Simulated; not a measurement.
The system is CuS.

```
Cu S
1.0
     0.00000    2.43990    2.43990
     2.43990    0.00000    2.43990
     2.43990    2.43990    0.00000
Cu S
1 1
Direct
  0.00000 0.00000 0.00000
  0.50000 0.50000 0.50000
```

Measurements of this composition are mostly on another form, of space group No. 194.

- Program: an electronic-structure code
- Task: relaxation of cell and atoms
- Functional: PBEsol
- Potentials or basis: all-electron LAPW, scalar-relativistic
- Basis error allowed: 0.001 eV/atom
- k mesh: 9 × 9 × 9
- Occupations: fermi-dirac, width 0.05 eV
- Spin: no spin polarisation

At the start: volume 14.53 Å³/atom.

Where does the relaxation end?

Over 5 steps the energy falls by 11.7 meV/atom and the volume is 13.85 Å³/atom (-4.6 %); space group Fm-3m (No. 225, to 0.05 Å).

Step by step:
| step | energy change (eV) | largest force (eV/Å) | volume (Å³) |
| --- | --- | --- | --- |
| 1 | 0.0000 | 0.0000 | 29.05 |
| 2 | -0.0195 | 0.0000 | 28.23 |
| 3 | -0.0233 | 0.0000 | 27.65 |
| 4 | -0.0233 | 0.0000 | 27.70 |
| 5 | -0.0233 | 0.0000 | 27.70 |

Final structure:
```
Cu S
1.0
     0.00000    2.40149    2.40149
     2.40149    0.00000    2.40149
     2.40149    2.40149    0.00000
Cu S
1 1
Direct
  0.00000 0.00000 0.00000
  0.50000 0.50000 0.50000
```

Caveat: the run has no spin polarisation.

Time and hardware: the PBEsol cell relaxation behind this (2 atoms in its input) took 23 s of wall time on one thread of Arm Neoverse V2, with a peak memory of 0.3 GiB. Command: `dft run input.yaml --threads 1 --pin off --max-ram 3072MiB --backend cpu --events-out ev --progress --plain --runs-dir out`. The host was shared, so the time is rough. The program was a development build.
